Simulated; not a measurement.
# How SnS converges under different mixers and occupations

The cell (8 atoms) is SnS as a measured crystal structure (space group Pnma). Source: COD entry 8104250, which need not be the ambient phase.

```
Sn S
1.0
    11.82000    0.00000    0.00000
     0.00000    3.98800    0.00000
     0.00000    0.00000    4.34000
Sn S
4 4
Direct
  0.11800 0.25000 0.11500
  0.38200 0.75000 0.61500
  0.61800 0.25000 0.38500
  0.88200 0.75000 0.88500
  0.85000 0.25000 0.47800
  0.65000 0.75000 0.97800
  0.35000 0.25000 0.02200
  0.15000 0.75000 0.52200
```

Atoms are numbered from 1 in the order listed.

Level of theory: DFT, PBE, PAW, plane waves, scalar-relativistic.

```json
{
 "Plane-wave cutoff": "420 eV",
 "k-point mesh": "2×6×5 (Γ-centred)",
 "Occupations": "Fermi–Dirac smearing, 0.05 eV",
 "Spin": "off"
}
```

The starting density is a sum of atomic densities corrected by a trained network, so it is already close to self-consistency.

Gaps of semilocal functionals run low against measured ones.

Launched as:
```sh
dft run input.yaml --threads 2 --pin off --max-ram 5120MiB --backend cpu --events-out ev --progress --plain --runs-dir out
```

Machine: 2 threads of Arm Neoverse V1, with other jobs on the host.

Each row changes the named settings. The search for lower states is off throughout, and rows that name a mixer don't switch to direct minimisation unless they say so. “A, then B” is a new run with the settings A changed by B. Counts include iterations that the program adds to test a close or to solve more bands, and some failed runs stop two short of their limit.

| settings | iteration limit | outcome | wall time (s) | result against the default run |
| --- | --- | --- | --- | --- |
| default SCF settings | default | converged in 6 iterations | 12 | reference |
| Broyden, β 1.5, history 8 | 50 | input refused | 0.03 | invalid value for `scf.mixing.beta`: must be finite and in (0, 1]; got 1.5 |
| Broyden, β 1.5, history 8, then β lowered to 0.375 | 50 | converged in 7 iterations | 9.2 | the same free energy |
| one k-point (Gamma), no switch to direct minimisation | 50 | converged in 8 iterations | 1.1 | free energy shifted by +571 meV/atom, forces change by up to 2.824 eV/Å, pressure 7.6 GPa against -1.0 |
| Fermi–Dirac width 0.01 eV, no switch to direct minimisation | 50 | converged in 6 iterations | 8.5 | free energy unchanged, zero-width estimate unchanged |
| linear mixing, β 0.4, Kerker | 50 | converged in 21 iterations | 14 | the same free energy |
| Fermi–Dirac smearing, width 0.3 eV | 50 | converged in 7 iterations | 9.9 | free energy shifted by -12.4 meV/atom, zero-width estimate shifted by +9.9 meV/atom, forces change by up to 0.057 eV/Å, pressure -1.1 GPa against -1.0 |
| linear mixing, β 0.5, no preconditioner | 50 | converged in 26 iterations | 23 | the same free energy |
| density-residual threshold 1e-11 eV | default | converged in 9 iterations | 11 | the same free energy |
| tetrahedron occupations | 50 | converged in 6 iterations | 8.9 | free energy unchanged, zero-width estimate unchanged |
| cutoff 120 eV | 50 | converged in 10 iterations | 2.5 | free energy shifted by +62898 meV/atom, so these numbers say nothing of the material, forces change by up to 0.759 eV/Å, pressure -13.2 GPa against -1.0 |

With the default settings (MSR1 mixing, preconditioner Resta) the run converges, with a gap of 0.58 eV on the k-mesh. At the default threshold and band count the same state takes 6 iterations at best (“default SCF settings”) and 26 at worst (“linear mixing, β 0.5, no preconditioner”). 1 of 11 runs gave no result.
